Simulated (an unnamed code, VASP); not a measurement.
# CsH: VASP beside the unnamed code

```
Cs H
1.0
     0.00000    3.12292    3.12292
     3.12292    0.00000    3.12292
     3.12292    3.12292    0.00000
Cs H
1 1
Direct
  0.00000 0.00000 0.00000
  0.50000 0.50000 0.50000
```

Change from the starting cell: volume scaled by 0.94.

Alike in both runs: task single point; functional PBE; k mesh 7 × 7 × 7; occupations fermi-dirac, width 0.05 eV; no spin polarisation.

|  | VASP | unnamed code |
| --- | --- | --- |
| version | VASP 6.6.1 | unnamed code |
| potentials or method | VASP PAW PBE potentials, release 64 (Cs_sv, H) | unnamed-code PAW |
| plane-wave cutoff (eV) | 520 | 420 |
| valence electrons in the cell | 10 | 10 |

The unnamed code gave:

- gap on the k mesh at the Fermi level (eV): 2.51
- least direct gap on the mesh (eV): 2.51
- pressure (GPa): 1.0

Estimate VASP's values.

gap on the k mesh at the Fermi level (eV): 2.50; least direct gap on the mesh (eV): 2.50; pressure (GPa): 1.0.

Caveats: spin-orbit coupling is left out, which moves the levels of the heavy elements; an odd mesh through Γ misses points on the zone boundary, where band edges often lie (VASP); odd divisions of the mesh miss points on the zone boundary, where band edges often lie, so the gap on the mesh can be too wide (unnamed code).

How long it took:

|  | VASP | unnamed code |
| --- | --- | --- |
| wall time | not given | 0.62 s |
| run on | 1 core | 2 threads |
| processor | AMD EPYC 7R43 (Zen 3) | Arm Neoverse V1 |
| launch command | `mpirun -np 1 vasp_std > vasp.out` | `dft run input.yaml --threads 2 --pin off --max-ram 5120MiB --backend cpu --events-out ev --progress --plain --runs-dir out` |

Each run was timed once on a host shared with other jobs, which can slow it. A run may also have computed things that aren't shown. The unnamed code was a development build. These times show the scale of the cost.
